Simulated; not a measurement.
# Field gradients of TiGe₂ from run to run

Cell of run 1: a COD entry whose atoms were relaxed with PBE, the cell held.

Space group Fddd:1 (No. 70); a = 5.0300, b = 8.5940, c = 8.8640 Å.

| site | Wyckoff | site symmetry | x | y | z |
| --- | --- | --- | --- | --- | --- |
| Ti | 8a | 222 | 0.0000 | 0.0000 | 0.0000 |
| Ge | 16g | ..2 | 0.5000 | 0.5000 | 0.6700 |

One atom of each set is listed; the run and its k-mesh use a cell of 6 atoms with edges of 6.17, 5.10, 4.98 Å.

All runs are DFT with the program (plane waves and PAW, scalar-relativistic unless spin–orbit coupling is named, Γ-centred meshes, Fermi–Dirac smearing where given) in this cell.

Run 1: PBE, atoms relaxed; 420 eV, 12×12×12 k-points, smearing 0.05 eV.
Run 2: r2SCAN, at the relaxed atoms; 500 eV, 12×12×12 k-points, smearing 0.05 eV.
Run 3: PBE with spin–orbit coupling, at the relaxed atoms; 420 eV, 12×12×12 k-points, smearing 0.05 eV.
Run 4: LDA, at the relaxed atoms; 420 eV, 12×12×12 k-points, smearing 0.05 eV.
Run 5: PBEsol, at the relaxed atoms; 420 eV, 12×12×12 k-points, smearing 0.05 eV.

```csv
run,Ti V_zz (η),Ge V_zz (η)
1,-3.33 (0.66),-11.97 (0.26)
2,-3.35 (0.68),-12.57 (0.29)
3,-3.33 (0.66),-11.97 (0.26)
4,?,?
5,-3.25 (0.66),-11.92 (0.25)
```

V_zz in 10²¹ V/m².

Q: Estimate the row of run 4.

A: Ti: -3.33 (0.65); Ge: -12.16 (0.26). It lies nearest to run 3, from whose tensors on these sites it differs by 0.20 at most (largest principal value of the difference, on Ge). Taken one at a time, the functional (between the two that differ most) moves the tensors on these sites by up to 0.65 (largest principal value of the change, on Ge), spin–orbit coupling by 0.01.

In runs 1, 2, 3, 4, 5 there is no gap above 0.1 eV, so the gradients can move by 10 % or more with the k-mesh. The cell isn't the equilibrium one in runs 1, 3, 4, 5 (calculated pressure 3, 3, -5, -2 GPa, with larger principal stresses), and the entry's cell may itself be off.

Run times: 5 timed runs behind this (inputs of 6 atoms) took 82 s to 11 min of wall time each (median 2.2 min), on one thread of Intel Xeon Platinum 8488C (Sapphire Rapids). Launch command: `dft run input.yaml --threads 1 --pin off --max-ram 3072MiB --backend cpu --events-out ev --progress --plain --runs-dir out`. The hosts were shared with other jobs. The program was a development build.
